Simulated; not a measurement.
A plane-wave DFT run (scalar-relativistic PAW potentials unless the input names others): input and command.

```yaml
crystal:
  lattice:
    - [-3.5765670207, 6.1977871441, -0.0066471126]
    - [-7.1531340414, 0.0, -0.0132942252]
    - [2.3980388966, 0.0, 15.8736116871]
  atoms:
    - { symbol: Bi, position: [0.3327847929, 0.785490658, 0.6082152672] }
    - { symbol: Bi, position: [0.3327847929, 0.3175686217, 0.2027384224] }
    - { symbol: Bi, position: [0.6672152071, 0.1182754509, 0.6082152672] }
    - { symbol: Bi, position: [0.6672152071, 0.6503534146, 0.2027384224] }
    - { symbol: Br, position: [0.0, 0.8312651355, 0.7145123244] }
    - { symbol: Br, position: [0.0, 0.3633430992, 0.3090354796] }
    - { symbol: Br, position: [0.0, 0.6045789371, 0.0964413652] }
    - { symbol: Br, position: [0.0, 0.0725009733, 0.50191821] }
    - { symbol: Br, position: [0.3388802986, 0.1489041541, 0.7121236964] }
    - { symbol: Br, position: [0.3388802986, 0.6809821178, 0.3066468516] }
    - { symbol: Br, position: [0.3388802986, 0.9480596198, 0.0988299932] }
    - { symbol: Br, position: [0.3388802986, 0.4159816561, 0.504306838] }
    - { symbol: Br, position: [0.6611197014, 0.2869399184, 0.0988299932] }
    - { symbol: Br, position: [0.6611197014, 0.7548619547, 0.504306838] }
    - { symbol: Br, position: [0.6611197014, 0.4877844527, 0.7121236964] }
    - { symbol: Br, position: [0.6611197014, 0.0198624164, 0.3066468516] }
basis:
  ecutwfc: 30
kpoints:
  mp_grid: { grid: [4, 4, 2] }
hamiltonian:
  xc: pbe
  dispersion: d3bj
scf:
  occupations: { method: gaussian, width: 0.05 }
  max_iter: 60
output:
  forces: true
  eigenvalues: true
  stress: true
```

```bash
dft run input.yaml --threads 2 --pin off --max-ram 5120MiB --backend cpu --events-out ev --progress --plain --runs-dir out
```

Abridged log:
```
Basis set: ecut = 30 eV, 269 PW (Γ), exchange–correlation on 30×30×60 points (8 copies of the dense FFT grid, shifted against one another)
Bands: 88, of which v1, the nominal top of the filled ones, is band 72 counted from 1 (71 counted from 0)
Symmetry: 4 space group operations
k-points: 14 of 32
SCF iter   1: F=—  HF=-81413.594188 eV  |F-HF|=—  |Δ(HF+E_count)|=         —  Δρ=4.62e-1  dr2=2.80e3  ethr=1.77e-3  ⟨swp⟩=1.0  Hψ=3684  notcnv=0
SCF iter   2: F=—  HF=-80150.090538 eV  |F-HF|=—  |Δ(HF+E_count)|=    1.26e3  Δρ=9.95e-2  dr2=3.34e2  ethr=1.77e-3  ⟨swp⟩=5.2  Hψ=6090  notcnv=0  defer=101
SCF iter   3: F=—  HF=-80007.296652 eV  |F-HF|=—  |Δ(HF+E_count)|=    1.43e2  Δρ=3.61e-2  dr2=4.42e1  ethr=1.77e-3  ⟨swp⟩=5.3  Hψ=3879  notcnv=0  defer=116
SCF iter   4: F=—  HF=-79988.116241 eV  |F-HF|=—  |Δ(HF+E_count)|=    1.92e1  Δρ=9.28e-3  dr2=4.68e0  ethr=1.77e-3  ⟨swp⟩=3.9  Hψ=2629  notcnv=0  defer=124
SCF iter   5: F=—  HF=-79986.677301 eV  |F-HF|=—  |Δ(HF+E_count)|=    1.44e0  Δρ=1.88e-3  dr2=7.18e-2  ethr=1.77e-3  ⟨swp⟩=3.3  Hψ=2146  notcnv=0  defer=133
SCF iter   6: F=—  HF=-79986.668908 eV  |F-HF|=—  |Δ(HF+E_count)|=   8.39e-3  Δρ=3.10e-4  dr2=4.23e-3  ethr=4.99e-5  ⟨swp⟩=3.5  Hψ=1786  notcnv=0  defer=135
SCF iter   7: F=—  HF=-79986.668340 eV  |F-HF|=—  |Δ(HF+E_count)|=   5.68e-4  Δρ=6.98e-5  dr2=1.57e-4  ethr=2.94e-6  ⟨swp⟩=2.0  Hψ=1803  notcnv=0  defer=133
SCF iter   8: F=—  HF=-79986.668379 eV  |F-HF|=—  |Δ(HF+E_count)|=   3.92e-5  Δρ=1.96e-5  dr2=7.82e-6  ethr=1.09e-7  ⟨swp⟩=2.1  Hψ=1757  notcnv=0  defer=133
   ...
SCF iter  14: F=—  HF=-79964.134664 eV  |F-HF|=—  |Δ(HF+E_count)|=   1.08e-4  Δρ=9.08e-4  dr2=1.24e-2  ethr=5.43e-9  ⟨swp⟩=2.3  Hψ=1788  notcnv=0  defer=137
SCF iter  15: F=—  HF=-79964.134500 eV  |F-HF|=—  |Δ(HF+E_count)|=   1.64e-4  Δρ=8.24e-4  dr2=1.02e-2  ethr=5.43e-9  ⟨swp⟩=3.0  Hψ=2252  notcnv=0  defer=137
SCF iter  16: F=—  HF=-79964.134206 eV  |F-HF|=—  |Δ(HF+E_count)|=   2.94e-4  Δρ=6.47e-4  dr2=6.27e-3  ethr=5.43e-9  ⟨swp⟩=3.1  Hψ=2612  notcnv=0  defer=137
SCF iter  17: F=—  HF=-79964.133810 eV  |F-HF|=—  |Δ(HF+E_count)|=   3.96e-4  Δρ=5.22e-4  dr2=3.91e-3  ethr=5.43e-9  ⟨swp⟩=3.0  Hψ=2604  notcnv=0  defer=137
SCF iter  18: F=—  HF=-79964.133475 eV  |F-HF|=—  |Δ(HF+E_count)|=   3.35e-4  Δρ=1.49e-4  dr2=3.37e-4  ethr=5.43e-9  ⟨swp⟩=4.1  Hψ=3053  notcnv=0  defer=137
SCF iter  19: F=—  HF=-79964.133483 eV  |F-HF|=—  |Δ(HF+E_count)|=   8.15e-6  Δρ=3.48e-5  dr2=2.27e-5  ethr=5.43e-9  ⟨swp⟩=3.0  Hψ=2553  notcnv=0  defer=137
SCF iter  20: F=—  HF=-79964.133479 eV  |F-HF|=—  |Δ(HF+E_count)|=   3.60e-6  Δρ=1.35e-5  dr2=3.77e-6  ethr=5.43e-9  ⟨swp⟩=2.0  Hψ=1670  notcnv=0  defer=137
SCF iter  21: F=-79964.133478 eV  HF=-79964.133478 eV  |F-HF|=4.66e-9  |Δ(HF+E_count)|=   8.07e-7  Δρ=1.95e-6  dr2=6.96e-8  ethr=6.94e-11  ⟨swp⟩=17.4  Hψ=7519  notcnv=0
SCF 1 converged in 21 iterations: F = -79964.133478 eV  dr2 = 6.96e-8
SCF converged after 21 iterations
Free energy (F): -79964.133478 eV
Harris-Foulkes:  -79964.133478 eV  (|F-HF|=4.66e-9)
Internal energy: -79964.123395 eV  (E = F + TS)
E sigma→0 (E₀):  -79964.128437 eV
Entropy (-TS):   -0.010084 eV (-0.630 meV/atom)
Fermi energy:    7.296916 eV
  E_disp       = -3.488206  (pairwise vdW)
--- Forces (eV/Å), atoms counted from 1 ---
  atom   1  Bi    -0.03052890    -0.88226746    -0.48779238
  atom   2  Bi     0.03052890    -0.88226746     0.48779238
  atom   3  Bi    -0.03052890     0.88226746    -0.48779238
  atom   4  Bi     0.03052890     0.88226746     0.48779238
  atom   5  Br    -0.13532217     0.00000000     1.66019663
  atom   6  Br    -0.54222531     0.00000000     2.72976143
  atom   7  Br     0.13532217     0.00000000    -1.66019663
  atom   8  Br     0.54222531     0.00000000    -2.72976143
  atom   9  Br    -0.51332369    -0.56450527     1.97840904
  atom  10  Br     0.05512118    -0.36997286     3.21021018
  atom  11  Br     0.51332369    -0.56450527    -1.97840904
  atom  12  Br    -0.05512118    -0.36997286    -3.21021018
  atom  13  Br     0.51332369     0.56450527    -1.97840904
  atom  14  Br    -0.05512118     0.36997286    -3.21021018
  atom  15  Br    -0.51332369     0.56450527     1.97840904
  atom  16  Br     0.05512118     0.36997286     3.21021018
--- Stress (GPa, compression-positive) ---
      -10.732816       0.000000      -1.013162
        0.000000     -13.626614       0.000000
       -1.013162       0.000000      -4.324582
  P = ⅓ Tr σ = -9.5613 GPa (-95.613 kbar)
```

What should be changed?

The fault is a cutoff far too low (basis.ecutwfc: 420 → 30, the first being the value of the sound run). Setting it back cures it. The log, from which this was withheld above, says: «Warning: basis.ecutwfc = 30 eV is below the records' recommended 420 eV, and the density's cutoff is lower with it unless basis.ecutrho_ratio is high enough to keep the records' density cutoff: compare with a run at a higher cutoff» The run converged all the same, with an energy at zero smearing 189.7 eV/atom above the reference's, pressure -9.56 GPa, largest force 3.232 eV/Å, no gap on the mesh, so convergence alone doesn't show that an input is right. A reference run from the same start on usual settings converged with pressure 0.01 GPa, largest force 0.047 eV/Å, gap on the mesh 2.83 eV.

Time: 3.6 s on 2 threads of Arm Neoverse V1, with other jobs on the host, peak memory 0.31 GiB.